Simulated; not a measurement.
# Al under changes of volume

One of the cells (16.603 Å³/atom); the others are scaled copies at fixed shape and fractional positions:

```xyz
1
Lattice="0.0000 2.0248 2.0248 2.0248 0.0000 2.0248 2.0248 2.0248 0.0000" Properties=species:S:1:pos:R:3 pbc="T T T"
Al    0.0000    0.0000    0.0000
```

| Item | Value |
| --- | --- |
| Program | unnamed code |
| Functional | r2SCAN |
| Potentials or basis | all-electron LAPW, scalar-relativistic |
| Cutoff | 130 eV (chosen from the basis error) |
| Basis error allowed | 0.001 eV/atom |
| k mesh | 11 × 11 × 11 |
| Occupations | fermi-dirac, width 0.05 eV |
| Spin | no spin polarisation |

```tsv
volume (Å³/atom)	energy over the lowest point (meV/atom)	pressure (GPa)
15.607	2.34	2.2
15.939	0.00	0.2
16.271	1.55	-1.6
16.603	6.64	-3.2
16.935	14.89	-4.7
17.267	?	?
17.599	39.66	-7.1
```

Problem. What does the run at 17.267 Å³/atom give?

Solution. Energy over the lowest point 26.01 meV/atom; pressure -6.0 GPa.

Worked out: A Birch-Murnaghan fit of order 3 (a polynomial in V^(-2/3)) to the other rows has its minimum at 15.97 Å³/atom with B0 = V·E''(V) = 90 GPa and B' = 4.1. It gives 25.99 meV/atom at 17.267 Å³/atom, against the run's 26.01, and -dE/dV = -6.0 GPa, against -6.0.

Energies are extrapolated to zero smearing.

Cost: 7 timed runs behind this (r2SCAN single point) took 2.1 to 2.3 s of wall time each (median 2.2 s), on one thread of Arm Neoverse V1. Launch command: `dft run input.yaml --threads 1 --pin off --max-ram 3072MiB --backend cpu --events-out ev --progress --plain --runs-dir out`. The hosts were shared, and the program was a development build.
